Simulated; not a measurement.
## Which way does AlAs + GaP ⇌ AlP + GaAs run?

Plane-wave DFT with scalar-relativistic PAW potentials, cutoff 420 eV, Γ-centred meshes chosen by cell and gap, Gaussian smearing with energies taken to zero width. Every cell was relaxed (cell and atoms) in a run of its own, within the symmetry of its start. Functional: PBE.

Total energies hold large constants for each element; a whole number of eV per atom of each element is taken off below, which cancels in a balanced reaction.

| compound | lowest structure computed | structures tried | V (Å³/atom) | gap on mesh (eV) | E (eV per formula unit, common shift removed) |
| --- | --- | --- | --- | --- | --- |
| AlAs | F-43m | 7 | 23.49 | 1.50 | -0.6144 |
| GaP | F-43m | 5 | 20.85 | 1.58 | -0.5574 |
| AlP | F-43m | 5 | 20.88 | 1.63 | -0.4433 |
| GaAs | F-43m | 7 | 23.71 | 0.16 | -0.8596 |

Work out the reaction energy at 0 K.

ΔE = E(AlP) + E(GaAs) − E(AlAs) − E(GaP) = -0.131 eV, or -13 kJ per mole of reaction (-33 meV/atom). The right side is lower: Al takes P and Ga takes As. All four are computed as solids; where they are solids at ordinary conditions entropy changes little. A lower structure that wasn't tried would shift the value, and mixed crystals may lie lower than either side.

Time and hardware: 4 timed runs behind this (PBE cell relaxation; inputs of 2 atoms) took 2.2 to 6.8 s of wall time each, on 1 to 4 threads of various Arm Neoverse and Intel Xeon processors. The hosts were shared with other jobs. The program was a development build.
